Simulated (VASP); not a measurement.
NaMgF3:

```
Mg Na F
1.0
     3.95084    0.00000    0.00000
     0.00000    3.95084    0.00000
     0.00000    0.00000    3.95084
Mg Na F
1 1 3
Direct
  0.50000 0.50000 0.50000
  0.00000 0.00000 0.00000
  0.00000 0.50000 0.50000
  0.50000 0.00000 0.50000
  0.50000 0.50000 0.00000
```

The cell comes from a database or a generator and needn't be the stable form of this composition.

Base run:

```yaml
Program: VASP 6.6.1
Functional: PBEsol
Potentials_or_basis: VASP PAW PBE potentials, release 64 (Mg, Na_pv, F)
Cutoff: 520 eV
k_mesh: 8 × 8 × 8
Occupations: gaussian, width 0.02 eV
Spin: no spin polarisation
```

Its results: band gap on the k mesh 5.82 eV, indirect (least direct gap 6.27 eV); pressure -2.8 GPa.

Task: The run is repeated on the same cell with these changes: functional from PBEsol to r2SCAN. What comes out?

Result: Band gap on the k mesh 6.84 eV, indirect (least direct gap 7.28 eV); pressure -4.3 GPa.

r2SCAN gives the wider gap, since meta-GGAs in the generalised Kohn-Sham scheme recover part of the derivative discontinuity.

Caveats: the PAW data sets were made with another functional, which shifts forces and pressure a little.

Wall time of the runs with 5 atoms in the input: PBEsol band structure, 43 s; r2SCAN band structure, 2.8 min. They ran on 2 MPI ranks of Intel Xeon Platinum 8488C (Sapphire Rapids). Launch command: `mpirun -np 2 vasp_std > vasp.out`. The times give a sense of scale, and aren't a controlled comparison. The hosts were shared, so the times are rough.
